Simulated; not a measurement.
Random displacements in W₃N₄

Theory: DFT PBEsol, scalar-relativistic, plane waves, PAW. The runs took a 420 eV cutoff, a Γ-centred 10×10×10 mesh and Gaussian smearing (0.15 eV). Spin–orbit coupling is left out, which can shift energies with elements as heavy as these. No spin polarisation. Energies are free energies at this smearing, counted from the undisturbed cell; pressure is positive in compression.

The starting cell (relaxed at this level; it needn't be the usual structure):

```xyz
7
Lattice="4.1799 0.0000 0.0000 0.0000 4.1799 0.0000 0.0000 0.0000 4.1799" Properties=species:S:1:pos:R:3 pbc="T T T"
W     2.0899    2.0899    0.0000
W     0.0000    2.0899    2.0899
W     2.0899    0.0000    2.0899
N     2.0899    2.0899    2.0899
N     2.0899    0.0000    0.0000
N     0.0000    2.0899    0.0000
N     0.0000    0.0000    2.0899
```

The atoms are displaced (Å, in the unstrained cell):

```tsv
atom	ux	uy	uz
W1	-0.136	-0.104	-0.024
W2	0.107	0.199	-0.037
W3	-0.179	-0.116	-0.075
N4	0.091	0.086	0.156
N5	-0.028	0.053	0.126
N6	-0.023	0.069	-0.069
N7	0.168	-0.187	-0.077
```

Strain (Voigt, engineering shear): (-0.0094, -0.1020, -0.0002, 0.0726, 0.0735, -0.0279).

(1) What are the energy change, the stress and the forces?

Answers

(1) ΔE = 1366.3 meV/atom; stress (xx, yy, zz, yz, xz, xy; compression positive) (88.29, 234.53, 50.26, -17.75, -5.04, 1.80) GPa.
```
atom Fx (eV/Å) Fy Fz
  W1      -0.04    5.74   3.93
  W2      -2.68  -25.34  -1.32
  W3       9.36   12.70   1.98
  N4       3.38   -9.32  -1.94
  N5       1.33   -5.87  -3.88
  N6      -1.19   -0.60   1.16
  N7     -10.16   22.68   0.07
```

Cost: 1 run of about 0.94 core-minutes, on AMD EPYC 9R45 (Zen 5) (shared hosts).